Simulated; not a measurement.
# Cu2O (Cuprite) (Pn-3m): further runs

One crystal, Cu2O (Cuprite), is run at these levels: RPBE, r2SCAN+D4; tasks: relaxation of cell and atoms.

Everything below comes from runs of the program. Logs are shortened: lines on timing, memory, paths and dates and some standing lists are left out, and cuts for length are marked.

### Step 1. The crystal as given

Symmetry: Pn-3m, No. 224, cubic system. The conventional cell has a = 4.260 Å, b = 4.260 Å, c = 4.260 Å, α = 90.00°, β = 90.00°, γ = 90.00°. Cu (site symmetry -3m) is surrounded by 2 O at 1.84 Å. O (site symmetry -43m) has 4 Cu at 1.84 Å as nearest neighbours.

### Step 2. Relaxation of cell and atoms, RPBE

The input, input.yaml:

```yaml
crystal:
  lattice:
    - [4.26, 0.0, 0.0]
    - [0.0, 4.26, 0.0]
    - [0.0, 0.0, 4.26]
  atoms:
    - { symbol: Cu, position: [0.75, 0.25, 0.75] }
    - { symbol: Cu, position: [0.75, 0.75, 0.25] }
    - { symbol: Cu, position: [0.25, 0.75, 0.75] }
    - { symbol: Cu, position: [0.25, 0.25, 0.25] }
    - { symbol: O, position: [0.5, 0.5, 0.5] }
    - { symbol: O, position: [0.0, 0.0, 0.0] }
hamiltonian:
  xc: rpbe
  pseudopotentials: { kind: paw }
kpoints:
  mp_grid: { grid: [6, 6, 6] }
scf:
  occupations: { method: fermi_dirac, width: 0.05 }
output:
  forces: true
  stress: true
  write_density: true
  write_potential: true
  elf: true
  volumetric_format: npy
relax:
  f_tol: 0.01
  max_steps: 40
  cell: { stress_tol: 0.05 }
```

Potentials or basis: built-in PAW.

Run with:

```console
$ dft run input.yaml --threads 2 --pin off --max-ram 5120MiB --backend cpu --events-out ev --progress --plain --runs-dir out
```

Standard output:

```text
Warning: RAYON_NUM_THREADS=2 ignored (pool sized by the plan → 2); use --threads N
Engine: dft, aarch64-unknown-linux-gnu
Pseudopotentials: kind: paw
Pseudopotential: Cu, paw, valence charge 19, recommended cutoff 420 eV (normal), Cu.paw
Pseudopotential: O, paw, valence charge 6, recommended cutoff 420 eV (normal), O.paw
Functional definition: RPBE
  parameter kappa = 0.804
  parameter beta = 0.06672455060314922
  exchange = rpbe_x(kappa = kappa, mu = beta*pi^2/3)
  correlation = pbe_c(beta = beta)
Crystal: 6 atoms, lattice volume = 77.309 Å³
Basis set: ecut = 420 eV, 1503 PW (Γ), exchange–correlation on 60×60×60 points (8 copies of the dense FFT grid, shifted against one another)
Bands: 53, of which v1, the nominal top of the filled ones, is band 44 counted from 1 (43 counted from 0)
Symmetry: 48 space group operations
Space group: Pn-3m (ITA 224), of the structure as read, at distance tolerance 4.3e-5 Å
k-points: 20 of 216
Non-local potential: Cu, projectors of the file, l = 0: 3, l = 1: 2, l = 2: 3, l = 3: 1
Non-local potential: O, projectors of the file, l = 0: 2, l = 1: 2, l = 2: 1
PAW form: soft (Blöchl's): semilocal exchange-correlation on the pseudo side does not see the compensation charge
PAW frozen core: Cu, regenerated for the run's functional, and the local potential with it (the file was generated under x = pbe(κ = 0.804, μ = 0.2195149727645171), c = pbe(β = 0.06672455060314922))
PAW frozen core: O, regenerated for the run's functional, and the local potential with it (the file was generated under x = pbe(κ = 0.804, μ = 0.2195149727645171), c = pbe(β = 0.06672455060314922))
PAW one-centre angular grid: Cu, 590 points (default); XC on 64 Gauss nodes
PAW one-centre angular grid: O, 110 points (default); XC on 64 Gauss nodes
Initial density: superposition of atomic densities (neutral atoms: chi_scale 0, normalization atom), corrected by the library's trained network
Initial wavefunctions: pseudopotential atomic-orbital guess
Functional: x = rpbe, c = pbe(β = 0.06672455060314922)
SCF iter   1: F=—  HF=-27657.267627 eV  |F-HF|=—  |Δ(HF+E_count)|=         —  Δρ=8.67e-3  dr2=3.19e-2  ethr=1.77e-3  ⟨swp⟩=6.2  Hψ=3852  notcnv=0  defer=3
preconditioner: auto → Resta (q_TF=auto, 2.788 Å⁻¹)  ε∞=10.8  [insulator: Δε(μ)=0.542 eV  Ē_g=10.108 eV  σ=0.050 eV  W_gap=0.99  n_scr=26 (ndim 8)  ℏωp=31.6 eV  f_vac=0.023  D(μ)=0.00/eV (n_scr^D=0)  ε∞_Penn≈10.8]
SCF iter   2: F=—  HF=-27657.266773 eV  |F-HF|=—  |Δ(HF+E_count)|=   8.54e-4  Δρ=5.74e-3  dr2=1.34e-2  ethr=3.62e-5  ⟨swp⟩=2.6  Hψ=2109  notcnv=0  defer=54
SCF iter   3: F=—  HF=-27657.262212 eV  |F-HF|=—  |Δ(HF+E_count)|=   4.56e-3  Δρ=1.51e-3  dr2=9.05e-4  ethr=1.52e-5  ⟨swp⟩=2.3  Hψ=1666  notcnv=0  defer=54
SCF iter   4: F=—  HF=-27657.262391 eV  |F-HF|=—  |Δ(HF+E_count)|=   1.79e-4  Δρ=4.19e-4  dr2=8.67e-5  ethr=1.03e-6  ⟨swp⟩=1.6  Hψ=1065  notcnv=0  defer=54
SCF iter   5: F=—  HF=-27657.262215 eV  |F-HF|=—  |Δ(HF+E_count)|=   1.76e-4  Δρ=2.17e-4  dr2=1.87e-5  ethr=9.85e-8  ⟨swp⟩=2.2  Hψ=1415  notcnv=0  defer=54
SCF iter   6: F=—  HF=-27657.262227 eV  |F-HF|=—  |Δ(HF+E_count)|=   1.22e-5  Δρ=3.86e-5  dr2=7.75e-7  ethr=2.12e-8  ⟨swp⟩=2.0  Hψ=1525  notcnv=0  defer=54
SCF iter   7: F=—  HF=-27657.262228 eV  |F-HF|=—  |Δ(HF+E_count)|=   7.65e-7  Δρ=2.20e-5  dr2=3.12e-7  ethr=1.14e-10  ⟨swp⟩=7.1  Hψ=6179  notcnv=0
SCF iter   8: F=-27657.262228 eV  HF=-27657.262228 eV  |F-HF|=1.03e-8  |Δ(HF+E_count)|=   2.15e-7  Δρ=3.13e-6  dr2=8.29e-9  ethr=1.14e-10  ⟨swp⟩=5.9  Hψ=6388  notcnv=0
SCF 1 converged in 8 iterations: F = -27657.262228 eV  dr2 = 8.29e-9
relax step   1: F+E_penalty+E_count = -27657.26222833 eV  Δ(F+E_penalty+E_count) = +0.000e0 eV  max|allowed force component| = 4.626e-18 eV/Å  Δτ_max = 0.0000 Å  P = +7.560 GPa  Ω = 77.309 Å³  (8 SCF iters, dr2 threshold 1.00e-7 eV, accepted)
Crystal: 6 atoms, lattice volume = 79.556 Å³
Basis set: ecut = 420 eV, 1551 PW (Γ), exchange–correlation on 60×60×60 points (8 copies of the dense FFT grid, shifted against one another)
Initial density: handed on by an earlier stage of this run
[... 67 lines left out ...]
preconditioner: auto → Resta (q_TF=auto, 2.757 Å⁻¹)  ε∞=11.1  [insulator: Δε(μ)=0.404 eV  Ē_g=9.619 eV  σ=0.050 eV  W_gap=0.95  n_scr=26 (ndim 8)  ℏωp=30.6 eV  f_vac=0.024  D(μ)=0.02/eV (n_scr^D=0)  ε∞_Penn≈11.1]
SCF iter   2: F=—  HF=-27657.379118 eV  |F-HF|=—  |Δ(HF+E_count)|=   1.98e-4  Δρ=9.14e-6  dr2=3.92e-8  ethr=2.65e-11  ⟨swp⟩=2.2  Hψ=1951  notcnv=0
SCF iter   3: F=—  HF=-27657.379118 eV  |F-HF|=—  |Δ(HF+E_count)|=   1.04e-8  Δρ=5.73e-6  dr2=1.24e-8  ethr=2.65e-11  ⟨swp⟩=2.0  Hψ=1573  notcnv=0
SCF iter   4: F=—  HF=-27657.379118 eV  |F-HF|=—  |Δ(HF+E_count)|=   3.54e-9  Δρ=1.39e-6  dr2=1.80e-9  ethr=1.41e-11  ⟨swp⟩=3.0  Hψ=1963  notcnv=0
SCF iter   5: F=—  HF=-27657.379118 eV  |F-HF|=—  |Δ(HF+E_count)|=  2.18e-11  Δρ=9.90e-7  dr2=5.72e-10  ethr=2.05e-12  ⟨swp⟩=2.1  Hψ=1565  notcnv=0
SCF iter   6: F=—  HF=-27657.379118 eV  |F-HF|=—  |Δ(HF+E_count)|=  2.95e-10  Δρ=4.05e-7  dr2=1.00e-10  ethr=1.00e-12  ⟨swp⟩=2.0  Hψ=1550  notcnv=0
SCF iter   7: F=-27657.379118 eV  HF=-27657.379118 eV  |F-HF|=0.00e0  |Δ(HF+E_count)|=  6.91e-11  Δρ=1.35e-7  dr2=1.01e-11  ethr=1.00e-12  ⟨swp⟩=5.0  Hψ=4289  notcnv=0
SCF 7 converged in 7 iterations: F = -27657.379118 eV  dr2 = 1.01e-11
relax step   7: F+E_penalty+E_count = -27657.37911834 eV  Δ(F+E_penalty+E_count) = -2.613e-4 eV  max|allowed force component| = 1.156e-17 eV/Å  Δτ_max = 0.0000 Å  P = +0.017 GPa  Ω = 82.572 Å³  stress off target by 1.69e-2 GPa  SCF on the basis re-selected at this cell (its energy is not comparable with the rows above)  (7 SCF iters)
basis re-selected at this cell: Δ(F+E_penalty+E_count) = -2.613e-4 eV, ΔP = +0.003 GPa vs the last step (what re-selecting the basis moved, of the pressure what is left beyond the Pulay correction that the steps carried, after the strain that the cell walked since its last selection, with what the two solves' SCF thresholds leave and, on support functions, any second-order correction that the steps lacked; it is no measure of the basis error at this ecutwfc). This SCF's stress stands 1.69e-2 GPa from its target on what of the cell is left free (relax.cell.stress_tol is 5.00e-2 GPa) and its largest allowed force component is 1.16e-17 eV/Å (relax.f_tol is 1.00e-2 eV/Å): within both
SCF converged after 7 iterations
Free energy (F): -27657.379118 eV
Harris-Foulkes:  -27657.379118 eV  (|F-HF|=0.00e0)
Internal energy: -27657.378852 eV  (E = F + TS)
E sigma→0 (E₀):  -27657.378985 eV
Entropy (-TS):   -0.000266 eV (-0.044 meV/atom)
Fermi energy:    10.320518 eV
--- Per-component energies (eV) ---
  E_band       = -1893.389193
  E_kinetic    = 1541.008742
  E_local      = -20203.189356  (includes V_loc(G=0)·N_el)
  E_nonlocal   = 1678.380036
  E_hartree    = 8819.478446
  E_xc         = -497.657368
  E_vxc        = -638.023544  (∫ρ·V_xc dr)
  E_paw        = -7010.941321  (= ΣΔE_a)
  E_vpaw       = -1910.527500  (= ΣTr[D̂ρ^β])
  E_aug_tail   = 0.005893  (compensation charges beyond the density's cutoff)
  E_ewald      = -11984.253077
  E_core_change = -0.210847  (= ΣΔE_core)
  E_smearing   = -0.000266  (= −TS)
  E_closure    = -0.000000  (closes the sum)
  Σ components = -27657.379118   (vs F -27657.379118, Δ=0.00e0)
--- Forces (eV/Å), atoms counted from 1 ---
  atom   1  Cu     0.00000000    -0.00000000     0.00000000
  atom   2  Cu    -0.00000000    -0.00000000    -0.00000000
  atom   3  Cu     0.00000000    -0.00000000     0.00000000
  atom   4  Cu    -0.00000000     0.00000000     0.00000000
  atom   5  O      0.00000000    -0.00000000     0.00000000
  atom   6  O     -0.00000000     0.00000000    -0.00000000
  max |Σ_I F_I| component: 3.47e-18 eV/Å
--- Stress (GPa, compression-positive) ---
        0.016930       0.000000       0.000000
        0.000000       0.016930      -0.000000
        0.000000      -0.000000       0.016930
  P = ⅓ Tr σ = 0.0169 GPa (0.169 kbar)
--- Band table (eV; the first three rows and the last of 20) ---
  k-point 0: bands = ["-101.9302", "-101.9291", "-101.9291", "-101.9291", "-59.3921", "-59.3819", "-59.3819", "-59.3819", "-59.1825", "-59.1825", "-59.1769", "-59.1769", "-59.1769", "-59.1744", "-59.1744", "-59.1744", "-9.7113", "-9.0950", "3.3380", "3.3380", "3.3380", "5.5741", "5.5741", "5.5741", "5.5881", "7.3501", "7.3501", "7.4697", "7.4697", "7.4697", "8.2476", "8.2476", "8.3501", "8.3501", "8.3501", "8.4780", "8.4780", "8.4780", "8.6481", "8.6481", "8.6481", "10.0666", "10.0666", "10.0666", "10.4707", "11.5195", "11.5195", "17.6327", "17.6327", "17.6327", "19.1883", "19.1883", "19.1883"]
  k-point 1: bands = ["-101.9301", "-101.9292", "-101.9292", "-101.9292", "-59.3914", "-59.3826", "-59.3819", "-59.3819", "-59.1821", "-59.1819", "-59.1773", "-59.1768", "-59.1768", "-59.1749", "-59.1745", "-59.1745", "-9.6692", "-9.1350", "3.3973", "3.4320", "3.4320", "5.0218", "5.3446", "5.3446", "6.0211", "7.3947", "7.4713", "7.4883", "7.6365", "7.6365", "8.2376", "8.2650", "8.2972", "8.3841", "8.3841", "8.4005", "8.5273", "8.5273", "8.5308", "8.6280", "8.6280", "9.3375", "10.0052", "10.0052", "10.7070", "11.9169", "12.2704", "17.2119", "17.5159", "17.5159", "17.9145", "18.6380", "18.6380"]
  k-point 2: bands = ["-101.9299", "-101.9295", "-101.9292", "-101.9292", "-59.3896", "-59.3844", "-59.3819", "-59.3819", "-59.1811", "-59.1805", "-59.1783", "-59.1765", "-59.1765", "-59.1764", "-59.1748", "-59.1748", "-9.5542", "-9.2454", "3.5873", "3.6840", "3.6840", "4.4265", "4.8851", "4.8851", "6.4653", "7.3885", "7.5315", "7.7293", "7.9194", "7.9194", "8.0841", "8.1364", "8.2147", "8.3129", "8.3411", "8.3411", "8.4494", "8.5255", "8.5620", "8.5620", "8.7923", "8.7923", "9.8416", "9.8416", "11.3515", "12.7240", "12.9228", "16.0262", "17.2796", "17.2796", "17.4675", "17.9204", "17.9204"]
  k-point 19: bands = ["-101.9295", "-101.9294", "-101.9294", "-101.9294", "-59.3925", "-59.3818", "-59.3818", "-59.3818", "-59.1819", "-59.1819", "-59.1819", "-59.1747", "-59.1747", "-59.1746", "-59.1746", "-59.1746", "-9.5631", "-9.1588", "3.4137", "3.4137", "3.4137", "4.7800", "4.7800", "4.7800", "7.1508", "7.1508", "7.1508", "7.8033", "7.8033", "7.9965", "7.9965", "7.9965", "8.3153", "8.3153", "8.3153", "8.4881", "8.4881", "8.4881", "8.5999", "8.5999", "9.1447", "9.5495", "9.5495", "9.5495", "12.6148", "12.6148", "12.6148", "14.7393", "14.7393", "14.7393", "17.0143", "17.1533", "23.5908"]
--- Relaxed structure (5 steps of the walk, 5 accepted, 2 SCFs on fresh bases) ---
  F+E_penalty+E_count = -27657.37911834 eV   max|allowed force component| = 1.156e-17 eV/Å   (the final SCF, on the basis selected at the relaxed cell)
  cell:  # Å, volume = 82.5718 Å³
    - [4.354556236700584, -1.6049416203226964e-34, -6.9012489673875946e-34]
    - [-2.891402637862608e-34, 4.354556236700584, 0.0]
    - [-7.061743129419864e-34, 0.0, 4.354556236700584]
  atoms:
    - { symbol: Cu, position: [0.7500000000000001, 0.25, 0.7500000000000001] }
    - { symbol: Cu, position: [0.7500000000000001, 0.7500000000000001, 0.25] }
    - { symbol: Cu, position: [0.25, 0.7500000000000001, 0.7500000000000001] }
    - { symbol: Cu, position: [0.25, 0.25, 0.25] }
    - { symbol: O, position: [0.5, 0.5, 0.5] }
    - { symbol: O, position: [1.66678905679546e-34, -6.487983784908227e-35, 1.5680309750679252e-35] }
```

Run time: 16 s. Hardware: 2 threads of Arm Neoverse V2, shared host; peak memory 0.4 GiB.

What came out:

* Free energy: -27657.3791 eV
* Relaxed volume: 13.76 Å³/atom
* Relaxed cell: a = 4.355 Å, b = 4.355 Å, c = 4.355 Å, α = 90.00°, β = 90.00°, γ = 90.00°
* Space group after relaxing (to 0.05 Å): Pn-3m (No. 224)
* Energy gained by relaxing: 19.5 meV/atom
* Ionic steps: 7
* Pressure after relaxing: 0.0 GPa
* Band gap on the k mesh: 0.40 eV, direct

The path:
| step | energy change (eV) | largest force (eV/Å) | volume (Å³) |
| --- | --- | --- | --- |
| 1 | 0.0000 | 0.0000 | 77.31 |
| 2 | -0.0747 | 0.0000 | 79.56 |
| 3 | -0.1023 | 0.0000 | 82.10 |
| 4 | -0.1021 | 0.0000 | 82.37 |
| 5 | -0.1169 | 0.0000 | 82.37 |
| 6 | -0.1166 | 0.0000 | 82.57 |
| 7 | -0.1169 | 0.0000 | 82.57 |

Final structure:
```
Cu O
1.0
     4.35456    0.00000    0.00000
     0.00000    4.35456    0.00000
     0.00000    0.00000    4.35456
Cu O
4 2
Cartesian
  3.2659 1.0886 3.2659
  3.2659 3.2659 1.0886
  1.0886 3.2659 3.2659
  1.0886 1.0886 1.0886
  2.1773 2.1773 2.1773
  0.0000 0.0000 0.0000
```

Caveat: the plane-wave basis is chosen anew once the cell has moved, so the energies of steps on either side of that aren't comparable; the pressure holds a Pulay correction of +0.4 GPa for the finite cutoff; the PAW data sets come from PBE, with cores solved anew for the run's functional, which leaves a small shift of forces and pressure.

### Step 3. Relaxation of cell and atoms, r2SCAN+D4

input.yaml: that of step 2 with these lines changed.

```diff
@@ -13,4 +13,5 @@
 hamiltonian:
-  xc: rpbe
+  xc: r2scan
   pseudopotentials: { kind: paw }
+  dispersion: d4
 kpoints:
@@ -22,6 +23,2 @@
   stress: true
-  write_density: true
-  write_potential: true
-  elf: true
-  volumetric_format: npy
 relax:
```

Potentials or basis: built-in PAW.

Run with:

```console
$ dft run input.yaml --threads 2 --pin off --max-ram 5120MiB --backend cpu --events-out ev --progress --plain --runs-dir out
```

Standard output:

```text
Warning: RAYON_NUM_THREADS=2 ignored (pool sized by the plan → 2); use --threads N
[... 2 set-up lines as earlier in the session ...]
Pseudopotential: Cu, paw, valence charge 19, recommended cutoff 500 eV (meta_gga), Cu.paw
Pseudopotential: O, paw, valence charge 6, recommended cutoff 500 eV (meta_gga), O.paw
Functional definition: r2SCAN
  parameter k0 = 0.174
  parameter k1 = 0.065
  parameter a1 = 4.9479
  exchange = r2scan_x(k0 = k0, k1 = k1, a1 = a1)
  correlation = r2scan_c
Crystal: 6 atoms, lattice volume = 77.309 Å³
Basis set: ecut = 500 eV, 1935 PW (Γ), exchange–correlation on 128×128×128 points (64 copies of the dense FFT grid, shifted against one another)
Bands: 53, of which v1, the nominal top of the filled ones, is band 44 counted from 1 (43 counted from 0)
[... 2 set-up lines as earlier in the session ...]
k-points: 20 of 216
[... 3 set-up lines as earlier in the session ...]
[... 100 lines left out ...]
--- Forces (eV/Å), atoms counted from 1 ---
  atom   1  Cu    -0.00000000     0.00000000    -0.00000000
  atom   2  Cu    -0.00000000     0.00000000     0.00000000
  atom   3  Cu    -0.00000000     0.00000000     0.00000000
  atom   4  Cu    -0.00000000    -0.00000000     0.00000000
  atom   5  O     -0.00000000    -0.00000000     0.00000000
  atom   6  O      0.00000000     0.00000000    -0.00000000
  max |Σ_I F_I| component: 2.31e-18 eV/Å
--- Stress (GPa, compression-positive) ---
       -0.004932       0.000000       0.000000
        0.000000      -0.004932       0.000000
        0.000000       0.000000      -0.004932
  P = ⅓ Tr σ = -0.0049 GPa (-0.049 kbar)
--- Relaxed structure (4 steps of the walk, 4 accepted, 1 SCFs on fresh bases) ---
  F+E_penalty+E_count = -27660.59082305 eV   max|allowed force component| = 2.506e-17 eV/Å   (the final SCF, on the basis selected at the relaxed cell)
  cell:  # Å, volume = 75.7438 Å³
    - [4.231059157642869, -1.6851887013388314e-34, -1.925929944387236e-34]
    - [-4.012354050806741e-35, 4.231059157642869, -4.81482486096809e-35]
    - [-6.419766481290786e-35, -1.6049416203226965e-35, 4.231059157642869]
  atoms:
    - { symbol: Cu, position: [0.75, 0.25, 0.75] }
    - { symbol: Cu, position: [0.75, 0.75, 0.25] }
    - { symbol: Cu, position: [0.25, 0.75, 0.75] }
    - { symbol: Cu, position: [0.25, 0.25, 0.25] }
    - { symbol: O, position: [0.5, 0.5, 0.5] }
    - { symbol: O, position: [-2.1495542236867638e-36, 1.1441600986955171e-35, 1.9130143458413168e-35] }
```

It took 20 s on 2 threads of Arm Neoverse V2, shared host; peak memory 0.54 GiB.

What came out:

```
Free energy                            : -27660.5908 eV
Relaxed volume                         : 12.62 Å³/atom
Relaxed cell                           : a = 4.231 Å, b = 4.231 Å, c = 4.231 Å, α = 90.00°, β = 90.00°, γ = 90.00°
Space group after relaxing (to 0.05 Å) : Pn-3m (No. 224)
Energy gained by relaxing              : 2.1 meV/atom
Ionic steps                            : 5
Pressure after relaxing                : 0.0 GPa
Band gap on the k mesh                 : 0.82 eV
```

Step by step:
```tsv
step	energy change (eV)	largest force (eV/Å)	volume (Å³)
1	0.0000	0.0000	77.31
2	-0.0099	0.0000	76.56
3	-0.0141	0.0000	75.71
4	-0.0140	0.0000	75.74
5	-0.0129	0.0000	75.74
```

Final structure:
```
Cu O
1.0
     4.23106    0.00000    0.00000
     0.00000    4.23106    0.00000
     0.00000    0.00000    4.23106
Cu O
4 2
Direct
  0.75000 0.25000 0.75000
  0.75000 0.75000 0.25000
  0.25000 0.75000 0.75000
  0.25000 0.25000 0.25000
  0.50000 0.50000 0.50000
  0.00000 0.00000 0.00000
```

Caveat: the plane-wave basis is chosen anew once the cell has moved, so the energies of steps on either side of that aren't comparable; the PAW data sets come from PBE, with cores solved anew for the run's functional, which leaves a small shift of forces and pressure. r2SCAN opens gaps a little over a GGA but as a rule still falls short of measured ones.
